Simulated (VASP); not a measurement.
# MoSe2 in VASP: notebook, part 2 of 2

VASP 6.6.1. The steps go on from the part before.

**3. Optical spectrum, PBEsol**

File INCAR:

```
SYSTEM = MoSe2
ALGO = Normal
CSHIFT = 0.1
EDIFF = 1E-6
ENCUT = 520
GGA = PS
ISIF = 2
ISMEAR = 0
LASPH = .True.
LCHARG = .False.
LOPTICS = .True.
LREAL = .False.
LWAVE = .False.
NBANDS = 50
NEDOS = 2000
NELM = 60
PREC = Accurate
SIGMA = 0.02
```

File KPOINTS:

```
k-points
0
Gamma
  9 9 2
  0 0 0
```

File POSCAR:

```
MoSe2
1.0
    3.3210629485      0.0000000000      0.0000000000
   -1.6605314743      2.8761248810      0.0000000000
    0.0000000000      0.0000000000     22.8938069200
Mo Se
2 4
Direct
    0.3333333333      0.6666666667      0.8519634500
    0.6666666667      0.3333333333      0.1480365500
    0.6666666667      0.3333333333      0.7797620600
    0.3333333333      0.6666666667      0.0757608300
    0.6666666667      0.3333333333      0.9242391700
    0.3333333333      0.6666666667      0.2202379400
```

Potentials or basis: VASP PAW PBE potentials, release 64 (Mo_sv, Se).

Launch:

```bash
> cat potpaw_PBE.64/Mo_sv/POTCAR potpaw_PBE.64/Se/POTCAR > POTCAR
> mpirun -np 1 vasp_std > vasp.out
```

OUTCAR:

```text
SYSTEM = MoSe2
   EDIFF = 1E-6
   ENCUT = 520
   GGA = PS
   ISIF = 2
   ISMEAR = 0
   LASPH = .True.
   LREAL = .False.
   NELM = 60
   PREC = Accurate

 ion  position               nearest neighbor table
   1  0.333  0.667  0.852-   3 2.53   3 2.53   3 2.53   5 2.53   5 2.53   5 2.53
   2  0.667  0.333  0.148-   6 2.53   6 2.53   6 2.53   4 2.53   4 2.53   4 2.53
   3  0.667  0.333  0.780-   1 2.53   1 2.53   1 2.53
[... 1343 lines left out ...]
     4.39521     0.44938     0.44938    10.52175     0.00000     0.00000     0.00000
[... 92 lines left out ...]
    86.14609     0.96729     0.96729     0.96690     0.00000     0.00000    -0.00000
    87.02513     0.96799     0.96799     0.96760     0.00000     0.00000    -0.00000

  frequency dependent IMAGINARY DIELECTRIC FUNCTION (independent particle, no local field effects) current-current
     E(ev)      X         Y         Z        XY        YZ        ZX
  --------------------------------------------------------------------------------------------------------------
     0.00000    42.09301    42.09301    21.73427    -0.00000    -0.00000    -0.00000
     0.87904     2.71631     2.71631     1.16890    -0.00000    -0.00000    -0.00000
     1.75808     4.30471     4.30471     0.80301    -0.00000     0.00000    -0.00000
     2.63713    16.49817    16.49817     2.50583    -0.00000     0.00000    -0.00000
     3.51617     9.54534     9.54534     3.31291    -0.00000     0.00000    -0.00000
     4.39521     6.64864     6.64864    11.33034    -0.00000    -0.00000     0.00000
[... 92 lines left out ...]
    86.14609     0.00000     0.00000     0.00000    -0.00000    -0.00000     0.00000
    87.02513     0.00000     0.00000     0.00000    -0.00000    -0.00000     0.00000

  frequency dependent      REAL DIELECTRIC FUNCTION (independent particle, no local field effects) current-current
     E(ev)        X           Y           Z          XY          YZ          ZX
  --------------------------------------------------------------------------------------------------------------
     0.00000    10.19858    10.19858     5.76738    -0.00000    -0.00000    -0.00000
     0.87904    11.33567    11.33567     5.94072    -0.00000    -0.00000    -0.00000
     1.75808    14.73582    14.73582     6.66163    -0.00000    -0.00000    -0.00000
     2.63713     6.88101     6.88101     7.09509    -0.00000    -0.00000     0.00000
     3.51617     2.05626     2.05626     7.17718    -0.00000    -0.00000     0.00000
     4.39521     0.15342     0.15342    10.02025     0.00000    -0.00000     0.00000
[... 92 lines left out ...]
    86.14609     0.96731     0.96731     0.96691     0.00000     0.00000     0.00000
    87.02513     0.96800     0.96800     0.96761     0.00000     0.00000     0.00000
```

OSZICAR:

```text
N       E                     dE             d eps       ncg     rms          rms(c)
DAV:   1     0.384821586512E+03    0.38482E+03   -0.26070E+04  2728   0.890E+02
DAV:   2    -0.224737893855E+02   -0.40730E+03   -0.38774E+03  2938   0.240E+02
DAV:   3    -0.450310494062E+02   -0.22557E+02   -0.22178E+02  2976   0.499E+01
DAV:   4    -0.454264053920E+02   -0.39536E+00   -0.39495E+00  2814   0.676E+00
[... 12 lines left out ...]
DAV:  17    -0.431787749763E+02   -0.10969E-03   -0.22157E-06  2344   0.607E-03    0.604E-03
DAV:  18    -0.431787922775E+02   -0.17301E-04   -0.28510E-07  2256   0.235E-03    0.250E-03
DAV:  19    -0.431788122792E+02   -0.20002E-04   -0.47133E-07  2046   0.191E-03    0.980E-04
DAV:  20    -0.431788144786E+02   -0.21994E-05   -0.32593E-08  2092   0.475E-04    0.788E-04
DAV:  21    -0.431788152477E+02   -0.76913E-06   -0.16626E-08  1908   0.346E-04
   1 F= -.43178815E+02 E0= -.43178815E+02  d E =-.164755E-12
 imaginary and real dielectric function
```

stdout:

```text
POSCAR found type information on POSCAR MoSe
 POSCAR found :  2 types and       6 ions
 scaLAPACK will be used
 -----------------------------------------------------------------------------
|                                                                             |
|                                                                             |
|     You enforced a specific xc type in the INCAR file but a different       |
|     I HOPE YOU KNOW WHAT YOU ARE DOING!                                     |
|                                                                             |
 -----------------------------------------------------------------------------

 LDA part: xc-table for (Slater+PW92), standard interpolation
 POSCAR, INCAR and KPOINTS ok, starting setup
 FFT: planning ... GRIDC
 FFT: planning ... GRID_SOFT
 FFT: planning ... GRID
 WAVECAR not read
 entering main loop
 optical routines
 imaginary and real dielectric function
 recalculating local potential from charge density
 direction            1
 direction            2
 direction            3
```

It took 6 min on 1 thread of Intel Xeon Platinum 8488C (Sapphire Rapids), shared host; peak memory 0.68 GiB.

Results:

```
Free energy            : -43.1788 eV
Largest force          : 0.108 eV/Å
Band gap on the k mesh : 1.27 eV, indirect (least direct gap 1.40 eV)
```

Forces on the atoms (eV/Å):
```
Mo   0.000  0.000  0.004
Mo   0.000  0.000 -0.004
Se   0.000  0.000  0.108
Se   0.000  0.000  0.075
Se   0.000  0.000 -0.075
Se   0.000  0.000 -0.108
```

Levels at points of the mesh, in eV from the valence-band top:
```csv
k point,band 22,band 23,band 24,band 25,band 26,band 27,band 28,band 29,band 30,band 31
"(0.00, 0.00, 0.00)",-1.35,-1.34,-1.34,-0.48,0.00,2.69,2.69,2.71,2.71,2.95
"(0.00, 0.00, 0.50)",-1.35,-1.34,-1.34,-0.48,0.00,2.69,2.69,2.71,2.71,2.95
```

Dielectric function (mean over the directions given):
```tsv
energy (eV)	real part	imaginary part
0.26	8.83	0.05
0.88	9.60	0.25
1.58	10.15	1.67
2.29	10.42	9.15
2.90	5.19	9.81
3.60	4.34	6.68
4.31	3.96	7.27
5.01	0.67	7.25
5.63	-1.50	5.84
6.33	-1.32	3.35
7.03	-0.44	2.72
7.65	0.30	2.46
8.35	0.39	2.31
9.05	0.69	2.94
9.76	-0.21	2.67
10.37	-0.38	3.31
11.08	-1.06	2.32
11.78	-0.97	1.62
12.48	-0.84	1.25
13.10	-0.79	1.10
13.80	-0.72	0.64
14.50	-0.49	0.50
15.12	-0.41	0.34
15.82	-0.22	0.18
16.53	-0.12	0.14
17.23	0.04	0.04
17.84	0.17	0.02
18.55	0.27	0.02
19.25	0.35	0.01
19.95	0.42	0.01
```

Caveat: spectra need much finer meshes, so this one isn't converged; independent-particle spectra lack excitons; the PAW data sets were made with another functional, which shifts forces and pressure a little.
